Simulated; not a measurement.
input.yaml

```yaml
crystal:
  lattice:
    - [3.2105507242, 0.0, 0.0]
    - [-1.6052753621, 2.7804184873, 0.0]
    - [0.0, 0.0, 12.4143191337]
  atoms:
    - { symbol: Mo, position: [0.3333333333, 0.6666666667, 0.0509662368], spin: 1.0 }
    - { symbol: Mo, position: [0.6666666667, 0.3333333333, 0.5509015453], spin: 1.0 }
    - { symbol: Se, position: [0.3333333333, 0.6666666667, 0.6877063513] }
    - { symbol: Se, position: [0.3333333333, 0.6666666667, 0.4140975851] }
    - { symbol: S, position: [0.6666666667, 0.3333333333, -0.0735764724] }
    - { symbol: S, position: [0.6666666667, 0.3333333333, 0.1755087539] }
basis:
  ecutwfc: 500
kpoints:
  mp_grid: { grid: [12, 12, 4] }
  band_path: { path: [VBM, CBM], npoints: 2 }
hamiltonian:
  xc: r2scan
scf:
  occupations: { method: gaussian, width: 0.02 }
output:
  forces: false
  stress: false
  eigenvalues: true
  populations: true
magnetization:
  spin_polarized: true
checkpoint:
  read: start.run
  write: ck
  compress: false
  write_wavefunctions: false
  write_every: 100000
```

Command:
```bash
dft run input.yaml --threads 2 --pin off --max-ram 5120MiB --backend cpu --events-out ev --progress --plain --runs-dir out
```

Computed with DFT r2SCAN, scalar-relativistic, plane waves, PAW.

From the run's log, abridged (iterations and final results):

```
SCF iter   1: F=—  HF=-22708.074318 eV  |F-HF|=—  |Δ(HF+E_count)|=         —  Δρ=4.58e-7 (↑4.37e-7 ↓4.58e-7) dr2=1.04e-9  dr2_τ=1.37e-11  dr2_m=1.10e-11  M=0.000 μB ∫|m|=0.000 μB  β_m=0.30  ethr=7.08e-8  ⟨swp⟩=3.9  Hψ=42042  notcnv=0
spin=Collinear: Resta preconditioning applied to the charge; magnetization (m = ρ↑ − ρ↓) channel mixes plain (no charge-response kernel on spin).
SCF iter   2: F=-22708.074318 eV  HF=-22708.074318 eV  |F-HF|=2.84e-10  |Δ(HF+E_count)|=   2.39e-8  Δρ=2.03e-7 (↑1.80e-7 ↓2.03e-7) dr2=3.54e-10  dr2_τ=1.19e-11  dr2_m=7.64e-12  M=0.000 μB ∫|m|=0.000 μB  ethr=1.44e-12  ⟨swp⟩=6.9  Hψ=23080  notcnv=0
SCF 1 converged in 2 iterations: F = -22708.074318 eV  dr2 = 3.54e-10
WARN: the starting moments were not kept: the SCF closed with an absolute magnetisation of 9.0e-6 μB, where they sum to 2 μB in size (2 sites). That is at most 0.1 of that sum. Measured as dr2_m measures the in/out step, that magnetisation stands 6.0e-12 eV from none, at or under the dr2_threshold of 1.0e-7 eV: it is no larger than a step whose dr2_m would equal this threshold. The system may hold no moment; this SCF shows only that its start led to no more than that. This SCF took its magnetisation from a saved state (the deck's checkpoint.read, a session's seed or a resume), or from the single point or search that the run made first, and not from the starting moments. Where the run's atoms ...
this state was not tested for a lower state beside it, because the mixer in use, unlike msr1, does not test its closes by its own steps (another_mixer; see scf.mixing.algorithm and scf.lower_state_search)
SCF converged after 2 iterations
Magnetization: 0.0000 μB (36.0000 up, 36.0000 down)
Absolute magnetization: 0.0000 μB (∫|ρ↑−ρ↓|, with the PAW one-centre terms)
Spin contamination: 0.0000 ħ² per cell (⟨S²⟩ above its minimum at these occupations)
Per-site moments (μB) at R_I (Å): [(2.49189289e-6, 0.99568447), (-3.59788351e-7, 1.03702505), (3.18020057e-7, 1.03702798), (3.17475315e-7, 1.03702505), (-1.13872318e-6, 0.99568510), (-1.13645018e-6, 0.99568447)]
Free energy (F): -22708.074318 eV
Harris-Foulkes:  -22708.074318 eV  (|F-HF|=2.84e-10)
Internal energy: -22708.074318 eV  (E = F + TS)
E sigma→0 (E₀):  -22708.074318 eV
Fermi energy:    12.470025 eV
--- Per-component energies (eV) ---
  E_band       = -1002.727916
  E_kinetic    = 1335.667116
  E_local      = -9462.564126  (includes V_loc(G=0)·N_el)
  E_nonlocal   = -849.077732
  E_hartree    = 4360.707379
  E_xc         = -739.562571
  E_vxc        = -916.023187  (∫ρ·V_xc dr)
  E_paw        = -11503.215504  (= ΣΔE_a)
  E_vpaw       = 114.933995  (= ΣTr[D̂ρ^β])
  E_aug_tail   = -0.000393  (compensation charges beyond the density's cutoff)
  E_vtau       = 52.922699  (kinetic-family band-sum trace: ∫τ·v_τ [+ j·A + Jᵃ·Aᵃ] dr)
  E_ewald      = -5845.837005
  E_core_change = -4.191481  (= ΣΔE_core)
  E_smearing   =  0.000000  (= −TS)
--- Band table (eV; the first three rows and the last of 138) ---
  k-point 0 ↑: bands = ["-51.6463", "-50.8494", "-36.4021", "-36.4021", "-36.4017", "-36.4017", "-36.3656", "-36.3656", "-36.3646", "-36.3646", "-36.3516", "-36.3496", "-25.0233", "-24.8487", "-24.8487", "-24.3184", "-24.0357", "-24.0357", "-3.6492", "-3.1941", "-2.4957", "-1.9175", "4.9447", "6.3814", "8.3159", "8.3438", "8.3438", "9.4800", "9.4800", "9.7838", "9.7838", "10.8549", "10.8622", "10.8622", "11.1081", "12.1116", "14.0444", "14.0444", "14.2962", "14.2962", "15.1277", "15.1277", "15.3138", "15.3138", "17.7849"]
  k-point 1 ↑: bands = ["-51.6463", "-50.8494", "-36.4021", "-36.4021", "-36.4017", "-36.4017", "-36.3656", "-36.3656", "-36.3646", "-36.3646", "-36.3516", "-36.3496", "-25.0233", "-24.8487", "-24.8487", "-24.3184", "-24.0357", "-24.0357", "-3.6239", "-3.2616", "-2.3899", "-1.9846", "5.0648", "6.1136", "8.3438", "8.3438", "8.6903", "9.4796", "9.4796", "9.7845", "9.7845", "10.2572", "10.8616", "10.8616", "11.5310", "12.0573", "14.0433", "14.0433", "14.2994", "14.2994", "15.1316", "15.1316", "15.3073", "15.3073", "17.7943"]
  k-point 2 ↑: bands = ["-51.6463", "-50.8494", "-36.4021", "-36.4021", "-36.4017", "-36.4017", "-36.3656", "-36.3656", "-36.3646", "-36.3646", "-36.3516", "-36.3496", "-25.0233", "-24.8487", "-24.8487", "-24.3184", "-24.0357", "-24.0357", "-3.5900", "-3.3307", "-2.2262", "-2.1167", "5.2563", "5.8053", "8.3438", "8.3438", "9.3932", "9.4793", "9.4793", "9.5095", "9.7851", "9.7851", "10.8611", "10.8611", "11.8363", "11.9113", "14.0422", "14.0422", "14.3026", "14.3026", "15.1359", "15.1359", "15.3004", "15.3004", "17.8035"]
  k-point 68 ↓: bands = ["-51.6049", "-50.8084", "-36.3992", "-36.3979", "-36.3977", "-36.3976", "-36.3681", "-36.3674", "-36.3664", "-36.3655", "-36.3482", "-36.3458", "-25.1248", "-25.0799", "-24.9383", "-24.3059", "-24.2659", "-24.2254", "-1.4436", "-1.3092", "-0.8223", "-0.7895", "5.5983", "6.3185", "6.3848", "6.7950", "7.0127", "7.2177", "7.5174", "7.7411", "8.6942", "8.6960", "8.9672", "9.3458", "11.1317", "11.8462", "12.8300", "13.7886", "14.3604", "14.4392", "14.8645", "15.2779", "16.1655", "16.7169", "18.7272"]
--- Löwdin populations: 6 sites ---
  site symbol q [e]    m [muB]
     0     Mo     13.6278     0.0000
     1     Mo     13.7507     0.0000
     2     Se     16.0345     0.0000
     3     Se     16.0345     0.0000
     4      S      6.0922     0.0000
     5      S      6.0922     0.0000
  spilling = 0.005113 (of n_electrons = 72.000000)
```

The calculation finished and met its thresholds.

Time: 120 s on 2 threads of Arm Neoverse V2, with other jobs on the host, peak memory 0.95 GiB.

The run starts from the saved density of an earlier one, so iterations and time are fewer than from atoms.

The cell holds layers, and r2SCAN describes their binding at middle range but leaves out its long-range dispersion part.